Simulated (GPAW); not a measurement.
# TiNi: single point with PBE

The system is TiNi.

```
Ti Ni
1.0
     3.01500    0.00000    0.00000
     0.00000    3.01500    0.00000
     0.00000    0.00000    3.01500
Ti Ni
1 1
Cartesian
  1.4287 1.4986 1.4953
  0.0788 0.0089 0.0122
```

The cell isn't the ideal one: all atoms moved at random, sigma 0.05 Å a component.

```
Program             : GPAW 26.7.0
Task                : single point
Functional          : PBE
Potentials or basis : GPAW PAW data sets (gpaw-data 1.2.1)
Cutoff              : 600 eV
Basis               : pw
k mesh              : 9 × 9 × 9
Occupations         : fermi-dirac, width 0.05 eV
Spin                : collinear spin, ferromagnetic start
Starting moments    : [1.0, 1.0] μB
Maxiter             : 150
```

| Quantity | Value |
| --- | --- |
| Pressure | 0.7 GPa |
| Largest force | 0.634 eV/Å |
| Band gap on the k mesh | none (metal or under the smearing width) |
| Net moment | 0.00 μB per cell |

Forces on the atoms (eV/Å):
```
Ti   0.621  0.075  0.103
Ni  -0.621 -0.075 -0.103
```

Stress tensor (GPa, compression positive):
```
0.12 0.10 0.13
0.10 1.05 0.02
0.13 0.02 1.04
```

Levels at points of the mesh, in eV from the Fermi level:
Spin up:
```
           k point  band 11  band 12  band 13  band 14  band 15  band 16  band 17  band 18
(0.00, 0.00, 0.00)    -2.01    -1.93    -1.93     0.34     0.49     2.50     2.50     2.56
```
Spin down:
```csv
k point,band 10,band 11,band 12,band 13,band 14,band 15,band 16,band 17,band 18,band 19
"(0.00, 0.00, 0.00)",-3.75,-2.01,-1.93,-1.93,0.34,0.49,2.50,2.50,2.56,8.45
```

Run time: 10 min on 1 thread of AMD EPYC 7R43 64-Core Processor (Zen 3), with other jobs on the host, peak memory 0.5 GiB.

Caveat: the stock nickel data set gives pressures a few GPa off other programs.
